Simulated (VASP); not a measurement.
# MgB2H8 (P4_2nm) in VASP: notebook, part 2 of 2

VASP 6.6.1. The steps go on from the part before.

## 3. Electric field gradients, r2SCAN

The input, POSCAR:

```
MgB2H8
1.0
    5.6491090000      0.0000000000      0.0000000000
    0.0000000000      5.6491090000      0.0000000000
    0.0000000000      0.0000000000      6.0408180000
Mg B H
2 4 16
Direct
    0.5000000000      0.5000000000      0.4997020000
    0.0000000000      0.0000000000      0.9997020000
    0.2394010000      0.7605990000      0.7440970000
    0.7605990000      0.2394010000      0.7440970000
    0.7394010000      0.7394010000      0.2440970000
    0.2605990000      0.2605990000      0.2440970000
    0.0402590000      0.6995990000      0.8030060000
    0.9597410000      0.3004010000      0.8030060000
    0.5402590000      0.8004010000      0.3030060000
    0.4597410000      0.1995990000      0.3030060000
    0.3004010000      0.9597410000      0.8030060000
    0.6995990000      0.0402590000      0.8030060000
    0.8004010000      0.5402590000      0.3030060000
    0.1995990000      0.4597410000      0.3030060000
    0.3796360000      0.6203640000      0.8234500000
    0.6203640000      0.3796360000      0.8234500000
    0.8796360000      0.8796360000      0.3234500000
    0.1203640000      0.1203640000      0.3234500000
    0.2334890000      0.7665110000      0.5438910000
    0.7665110000      0.2334890000      0.5438910000
    0.7334890000      0.7334890000      0.0438910000
    0.2665110000      0.2665110000      0.0438910000
```

The input, INCAR.step1:

```
ALGO = Normal
EDIFF = 1E-4
ENCUT = 520
GGA = PE
ISMEAR = -1
LASPH = True
LCHARG = False
LREAL = Auto
LWAVE = True
NBANDS = 33
NELM = 100
PREC = Accurate
SIGMA = 0.02
```

The input, INCAR.step2:

```
ALGO = Normal
EDIFF = 1E-8
ENCUT = 520
ISIF = 2
ISMEAR = -1
ISTART = 1
LASPH = True
LCHARG = False
LEFG = True
LMIXTAU = True
LREAL = Auto
LWAVE = False
METAGGA = R2SCAN
NBANDS = 33
NELM = 100
PREC = Accurate
SIGMA = 0.02
```

The input, KPOINTS:

```
k-points
0
Gamma
  5 5 5
```

Potentials or basis: VASP PAW PBE potentials, release 64 (Mg, B, H).

Command:

```sh
$ cat potpaw_PBE.64/Mg/POTCAR potpaw_PBE.64/B/POTCAR potpaw_PBE.64/H/POTCAR > POTCAR
$ cp INCAR.step1 INCAR
$ mpirun -np 1 vasp_std > vasp.out
$ cp INCAR.step2 INCAR
$ mpirun -np 1 vasp_std > vasp.out
```

OUTCAR:

```text
EDIFF = 1E-8
   ENCUT = 520
   ISIF = 2
   ISMEAR = -1
   ISTART = 1
   LASPH = True
   LREAL = Auto
   METAGGA = R2SCAN
   NELM = 100
   PREC = Accurate

 ion  position               nearest neighbor table
   1  0.500  0.500  0.500-   9 2.08  10 2.08  13 2.08  14 2.08  19 2.15  20 2.15  15 2.18  16 2.18
                             5 2.46   6 2.46   3 2.55   4 2.55
   2  0.000  0.000  1.000-   7 2.08   8 2.08  11 2.08  12 2.08  21 2.15  22 2.15  17 2.18  18 2.18
                             3 2.46   4 2.46   5 2.55   6 2.55
   3  0.239  0.761  0.744-  19 1.21  15 1.22   7 1.23  11 1.23   2 2.46   1 2.55
   4  0.761  0.239  0.744-  20 1.21  16 1.22   8 1.23  12 1.23   2 2.46   1 2.55
   5  0.739  0.739  0.244-  21 1.21  17 1.22   9 1.23  13 1.23   1 2.46   2 2.55
   6  0.261  0.261  0.244-  22 1.21  18 1.22  10 1.23  14 1.23   1 2.46   2 2.55
   7  0.040  0.700  0.803-   3 1.23   2 2.08
   8  0.960  0.300  0.803-   4 1.23   2 2.08
   9  0.540  0.800  0.303-   5 1.23   1 2.08
  10  0.460  0.200  0.303-   6 1.23   1 2.08
  11  0.300  0.960  0.803-   3 1.23   2 2.08
  12  0.700  0.040  0.803-   4 1.23   2 2.08
[... 8 lines left out ...]
  21  0.733  0.733  0.044-   5 1.21   2 2.15
  22  0.267  0.267  0.044-   6 1.21   2 2.15

  LATTYP: Found a simple tetragonal cell.
 ALAT       =     5.6491090000
 C/A-ratio  =     1.0693399614

  Lattice vectors:

 A1 = (   5.6491090000,   0.0000000000,   0.0000000000)
 A2 = (   0.0000000000,   5.6491090000,   0.0000000000)
 A3 = (   0.0000000000,   0.0000000000,   6.0408180000)

Analysis of symmetry for initial positions (statically):
=====================================================================
 Subroutine PRICEL returns:
 Original cell was already a primitive cell.

 Routine SETGRP: Setting up the symmetry group for a
 simple tetragonal supercell.

[... 782 lines left out ...]
      direct lattice vectors                 reciprocal lattice vectors
     5.649109000  0.000000000  0.000000000     0.177019066  0.000000000  0.000000000
     0.000000000  5.649109000  0.000000000     0.000000000  0.177019066  0.000000000
     0.000000000  0.000000000  6.040818000     0.000000000  0.000000000  0.165540495

 POSITION                                       TOTAL-FORCE (eV/Angst)
 -----------------------------------------------------------------------------------
      2.82455      2.82455      3.01861         0.000000     -0.000000      0.013482
      0.00000      0.00000      6.03902         0.000000     -0.000000      0.013482
      1.35240      4.29671      4.49495        -0.092422      0.092422      0.123686
      4.29671      1.35240      4.49495         0.092422     -0.092422      0.123686
      4.17696      4.17696      1.47455        -0.092422     -0.092422      0.123686
      1.47215      1.47215      1.47455         0.092422      0.092422      0.123686
[... 14 lines left out ...]
      4.14356      4.14356      0.26514         0.014819      0.014819     -0.085763
      1.50555      1.50555      0.26514        -0.014819     -0.014819     -0.085763
 -----------------------------------------------------------------------------------
    total drift:                                0.000000      0.000000      0.000184

  FREE ENERGIE OF THE ION-ELECTRON SYSTEM (eV)
  ---------------------------------------------------
  free  energy   TOTEN  =       -97.7046178437 eV

  energy  without entropy=      -97.7046178437  energy(sigma->0) =      -97.70461784

 Electric field gradients (V/A^2)
---------------------------------------------------------------------
 ion       V_xx      V_yy      V_zz      V_xy      V_xz      V_yz
---------------------------------------------------------------------
   1       0.919     0.919    -1.838     3.577     0.000     0.000
   2       0.919     0.919    -1.838    -3.577     0.000     0.000
   3       0.711     0.711    -1.422    -0.586    -2.452     2.452
   4       0.711     0.711    -1.422    -0.586     2.452    -2.452
   5       0.711     0.711    -1.422     0.586    -2.452    -2.452
   6       0.711     0.711    -1.422     0.586     2.452     2.452
[... 14 lines left out ...]
  21      -9.336    -9.336    18.672     1.545    -0.188    -0.188
  22      -9.336    -9.336    18.672     1.545     0.188     0.188
---------------------------------------------------------------------

 Electric field gradients after diagonalization (V/A^2)
 (convention: |V_zz| > |V_xx| > |V_yy|)
----------------------------------------------------------------------
 ion       V_xx      V_yy      V_zz     asymmetry (V_yy - V_xx)/ V_zz
----------------------------------------------------------------------
   1      -2.658    -1.838     4.496       0.182
   2      -2.658    -1.838     4.496       0.182
   3       3.662     0.125    -3.787       0.934
   4       3.662     0.125    -3.787       0.934
   5       3.662     0.125    -3.787       0.934
   6       3.662     0.125    -3.787       0.934
[... 14 lines left out ...]
  21     -10.881    -7.794    18.675       0.165
  22     -10.881    -7.794    18.675       0.165
----------------------------------------------------------------------

           NMR quadrupolar parameters

 Cq : quadrupolar parameter    Cq=e*Q*V_zz/h
 eta: asymmetry parameters     (V_yy - V_xx)/ V_zz
 Q  : nuclear electric quadrupole moment in mb (millibarn)
----------------------------------------------------------------------
 ion       Cq(MHz)       eta       Q (mb)
----------------------------------------------------------------------
   1       0.011       0.182       1.000
   2       0.011       0.182       1.000
   3      -0.009       0.934       1.000
   4      -0.009       0.934       1.000
   5      -0.009       0.934       1.000
   6      -0.009       0.934       1.000
[... 14 lines left out ...]
  21       0.045       0.165       1.000
  22       0.045       0.165       1.000
----------------------------------------------------------------------
```

OUTCAR.step1:

```text
EDIFF = 1E-4
   ENCUT = 520
   GGA = PE
   ISMEAR = -1
   LASPH = True
   LREAL = Auto
   NELM = 100
[... 839 lines left out ...]
      4.17696      4.17696      1.47455        -0.089456     -0.089456      0.150239
      1.47215      1.47215      1.47455         0.089456      0.089456      0.150239
[... 14 lines left out ...]
      4.14356      4.14356      0.26514        -0.011018     -0.011018     -0.206142
      1.50555      1.50555      0.26514         0.011018      0.011018     -0.206142
 -----------------------------------------------------------------------------------
    total drift:                                0.000000      0.000000     -0.005413

  FREE ENERGIE OF THE ION-ELECTRON SYSTEM (eV)
  ---------------------------------------------------
  free  energy   TOTEN  =       -88.0498037980 eV

  energy  without entropy=      -88.0498037980  energy(sigma->0) =      -88.04980380
```

Wall time 12 min (1 thread of Intel Xeon Platinum 8375C at 2.90GHz (Ice Lake), shared host); peak memory 0.34 GiB.

What came out:

- Free energy: -97.7046 eV
- Pressure: -1.6 GPa
- Largest force: 0.197 eV/Å
- Band gap on the k mesh: 6.03 eV, indirect (least direct gap 6.09 eV)

Forces on the atoms (eV/Å):
```
Mg   0.000  0.000  0.013
Mg   0.000  0.000  0.013
B   -0.092  0.092  0.124
B    0.092 -0.092  0.124
B   -0.092 -0.092  0.124
B    0.092  0.092  0.124
H    0.151  0.121  0.040
H   -0.151 -0.121  0.040
H    0.151 -0.121  0.040
H   -0.151  0.121  0.040
H   -0.121 -0.151  0.040
H    0.121  0.151  0.040
H   -0.121  0.151  0.040
H    0.121 -0.151  0.040
H   -0.067  0.067 -0.124
H    0.067 -0.067 -0.124
H   -0.067 -0.067 -0.124
H    0.067  0.067 -0.124
H    0.015 -0.015 -0.086
H   -0.015  0.015 -0.086
H    0.015  0.015 -0.086
H   -0.015 -0.015 -0.086
```

Electric field gradients, principal values (V/Å²):
```csv
atom,Vxx,Vyy,Vzz
1 Mg,-1.838,-2.658,4.496
2 Mg,-1.838,-2.658,4.496
3 B,0.125,3.662,-3.787
4 B,0.125,3.662,-3.787
5 B,0.125,3.662,-3.787
6 B,0.125,3.662,-3.787
7 H,-6.603,-10.182,16.784
8 H,-6.603,-10.182,16.784
9 H,-6.603,-10.182,16.784
10 H,-6.603,-10.182,16.784
11 H,-6.603,-10.182,16.784
12 H,-6.603,-10.182,16.784
13 H,-6.603,-10.182,16.784
14 H,-6.603,-10.182,16.784
15 H,-7.562,-10.143,17.705
16 H,-7.562,-10.143,17.705
17 H,-7.562,-10.143,17.705
18 H,-7.562,-10.143,17.705
19 H,-7.794,-10.881,18.675
20 H,-7.794,-10.881,18.675
21 H,-7.794,-10.881,18.675
22 H,-7.794,-10.881,18.675
```

Caveat: the PAW data sets were made with another functional, which shifts forces and pressure a little; an odd mesh through Γ misses points on the zone boundary, where band edges often lie.
